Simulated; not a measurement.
## Ti2Co

Method: PBE with spin–orbit coupling; two-component spinors; PAW, 420 eV, 8×8×8 k-mesh, Gaussian smearing of 0.05 eV. The datasets are the program's generated set soft_2.

```yaml
crystal:
  lattice:
    - [0.00000, 3.55774, 3.55774]
    - [3.55774, 0.00000, 3.55774]
    - [3.55774, 3.55774, 0.00000]
  atoms:
    - { symbol: Ti, position: [0.12500, 0.12500, 0.12500] }
    - { symbol: Ti, position: [0.62500, 0.12500, 0.12500] }
    - { symbol: Ti, position: [0.12500, 0.12500, 0.62500] }
    - { symbol: Ti, position: [0.12500, 0.62500, 0.12500] }
    - { symbol: Co, position: [0.50000, 0.50000, 0.50000] }
    - { symbol: Co, position: [0.75000, 0.75000, 0.75000] }
```

The chain of runs began from a cell as deposited in COD, expanded in volume. The relaxed cell keeps the space group but stands far from the database's in volume, proportions or bond lengths, so the results may not describe the measured structure. The database's entry of this formula in the relaxed cell's space group, Fd-3m, has axes of 6.730 × 6.730 × 6.730 Å and 12.70 Å³/atom (1952), the relaxed one 7.115 × 7.115 × 7.115 Å and 15.01.

Magnetic state: ferromagnetic, site spin moments Co 1.23 μB, along [001] (Cartesian), which lowers the symmetry.

The cell is relaxed to zero pressure at this level.

Path: Γ–X–U | K–Γ–L–W–X, with Γ = (0.000, 0.000, 0.000), X = (0.500, 0.000, 0.500), U = (0.625, 0.250, 0.625), K = (0.375, 0.375, 0.750), L = (0.500, 0.500, 0.500), W = (0.500, 0.250, 0.750) in reciprocal vectors of the calculation's cell.

Q: Is it a metal or an insulator, and if it has a gap, where are the band edges on this path?

A: A metal: bands cross the Fermi level.

Levels between -4 and 4 eV from the Fermi level at the path's named points:
| point | below E_F (eV) | above E_F (eV) |
| --- | --- | --- |
| Γ | -3.72 -3.68 -2.61 -2.59 -2.57 -2.10 -2.09 -2.09 -2.00 -1.98 -1.87 -1.87 -1.86 -1.86 -1.86 -1.86 -1.81 -1.76 -1.75 -1.42 -1.42 -1.11 -1.10 -0.72 -0.72 -0.63 -0.60 -0.58 -0.44 -0.43 -0.42 -0.16 -0.15 | 0.20 0.22 0.28 0.32 0.33 3.13 3.22 3.26 3.27 3.28 3.37 3.38 3.39 3.54 3.55 3.56 3.62 3.63 3.63 3.63 3.63 3.63 3.72 3.72 3.76 3.76 3.76 3.77 3.77 |
| X | -3.56 -3.56 -3.53 -3.53 -2.75 -2.75 -2.26 -2.26 -2.20 -2.20 -1.89 -1.89 -1.76 -1.76 -1.55 -1.55 -1.24 -1.24 -1.20 -1.20 -1.08 -1.08 -1.00 -1.00 -0.91 -0.91 -0.91 -0.91 -0.80 -0.80 | 0.04 0.04 0.11 0.11 0.15 0.15 0.26 0.26 0.83 0.83 1.23 1.23 1.31 1.31 1.35 1.35 1.50 1.50 1.86 1.86 2.02 2.02 2.17 2.17 2.29 2.29 3.45 3.45 3.45 3.45 3.64 3.64 3.68 3.68 |
| U | -3.53 -3.49 -3.39 -3.37 -3.00 -2.86 -2.69 -2.25 -2.20 -2.10 -1.96 -1.91 -1.80 -1.70 -1.59 -1.51 -1.50 -1.48 -1.37 -1.14 -1.09 -1.02 -0.97 -0.94 -0.82 -0.71 -0.69 -0.64 -0.57 -0.51 -0.48 -0.19 -0.12 -0.10 | 0.07 0.10 0.30 0.47 0.58 0.75 0.80 0.89 1.13 1.16 1.29 1.46 1.59 1.78 2.05 2.14 2.15 2.29 2.59 2.60 2.64 2.66 3.18 3.26 3.41 3.43 3.64 3.68 |
| K | -3.53 -3.49 -3.39 -3.37 -3.00 -2.86 -2.69 -2.25 -2.20 -2.10 -1.96 -1.91 -1.80 -1.71 -1.60 -1.50 -1.49 -1.46 -1.39 -1.14 -1.09 -1.02 -0.97 -0.94 -0.81 -0.71 -0.69 -0.64 -0.57 -0.51 -0.48 -0.19 -0.12 -0.10 | 0.08 0.09 0.30 0.47 0.58 0.75 0.80 0.89 1.12 1.17 1.29 1.46 1.59 1.78 2.05 2.14 2.15 2.29 2.59 2.60 2.64 2.66 3.18 3.26 3.41 3.43 3.64 3.68 |
| L | -3.93 -3.87 -3.22 -3.02 -2.45 -2.41 -2.12 -2.11 -2.02 -1.90 -1.89 -1.85 -1.83 -1.74 -1.45 -1.42 -1.31 -1.16 -1.13 -0.97 -0.96 -0.87 -0.55 -0.53 -0.51 -0.50 -0.33 -0.29 -0.28 -0.17 -0.17 -0.16 -0.13 | 0.01 0.53 0.53 0.63 0.70 1.10 1.11 1.15 1.36 1.36 1.47 1.53 1.53 2.30 2.31 2.47 2.47 3.14 3.25 3.52 3.52 3.54 3.54 3.60 3.60 3.64 3.64 |
| W | -3.39 -3.39 -3.33 -3.33 -2.82 -2.82 -2.58 -2.58 -2.12 -2.12 -2.06 -2.06 -1.55 -1.55 -1.52 -1.52 -1.42 -1.42 -1.40 -1.40 -1.30 -1.30 -0.90 -0.90 -0.78 -0.78 -0.60 -0.60 -0.55 -0.55 -0.37 -0.37 -0.18 -0.18 | 0.02 0.02 0.35 0.35 0.84 0.84 0.96 0.96 1.09 1.09 1.26 1.26 1.60 1.60 2.16 2.16 2.22 2.22 2.46 2.46 2.50 2.50 3.31 3.31 3.35 3.35 4.00 4.00 |

Cost: 6.3 min on 4 threads of Arm Neoverse V2 (shared host), peak memory 2.9 GiB.

Site moments are of spin, integrated over Gaussian weights of 0.5 Å, which gives about a tenth less on f atoms than spheres do. No antiparallel order was tried.
